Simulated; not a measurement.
**SrGaSiH: a vibration from a frozen displacement**

The calculation used DFT PBEsol, scalar-relativistic, plane waves, PAW. The runs took a 420 eV cutoff, a Γ-centred 12×12×8 mesh and Gaussian smearing (0.03 eV). No spin polarisation. Energies are free energies at this smearing, counted from the undisturbed cell; pressure is positive in compression.

The undisturbed cell (relaxed at this level; it needn't be the usual structure):

```
CELL_PARAMETERS angstrom
4.14923 0.00000 0.00000
-2.07461 3.59334 0.00000
0.00000 0.00000 4.84383
ATOMIC_POSITIONS crystal
Sr 0.00000 0.00000 0.99646
Ga 0.66667 0.33333 0.54683
Si 0.33333 0.66667 0.44426
H 0.66667 0.33333 0.90935
```

Atom 1 (Sr) is moved by x along the Cartesian unit vector (0.000, -0.985, -0.173); the cell and all other atoms stay fixed. The cell's volume is 72.22 Å³; the moved atoms weigh 87.620 u together and the others 98.816 u.

| x (Å) | ΔE (meV/cell) | total force on the moved atoms along the move (eV/Å) | pressure (GPa) |
| --- | --- | --- | --- |
| -0.3000 | 160.12 | 1.0364 | 1.0760 |
| -0.2000 | 72.90 | 0.7080 | 0.4827 |
| -0.1000 | 18.85 | 0.3697 | 0.1119 |
| 0.0000 | 0.00 | -0.0001 | -0.0172 |
| 0.1000 | 20.87 | -0.4301 | 0.1176 |
| 0.2000 | 89.18 | -0.9551 | 0.5430 |
| 0.3000 | 216.42 | -1.6162 | 1.2900 |

Problem. What frequency belongs to this motion?

Solution. The force constant is k = −dF/dx = 3.999 eV/Å², from the parabola through x = -0.1000, 0 and 0.1000. In every cell the moved atoms swing against the rest, so the mass is μ = m₁m₂/(m₁ + m₂) = 46.441 u, and ν̃ = 521.5 cm⁻¹ × √(|k|/μ) = 153 cm⁻¹. The pattern needn't be a normal mode: ν̃² is then a weighted mean of the squared nonzero frequencies at the zone centre of this cell, taken without macroscopic field, so it lies between the lowest and the highest of them.

Problem. How far does the harmonic law reach?

Solution. At x = -0.300 Å, kx²/2 = 179.96 meV against the computed 160.12 meV (-11.0 %): the well softens in this direction at large amplitude.

Cost: 7 runs of about 11 core-minutes in all, on Intel Xeon Processor @ 2.50GHz (Skylake/Cascade Lake) (shared hosts).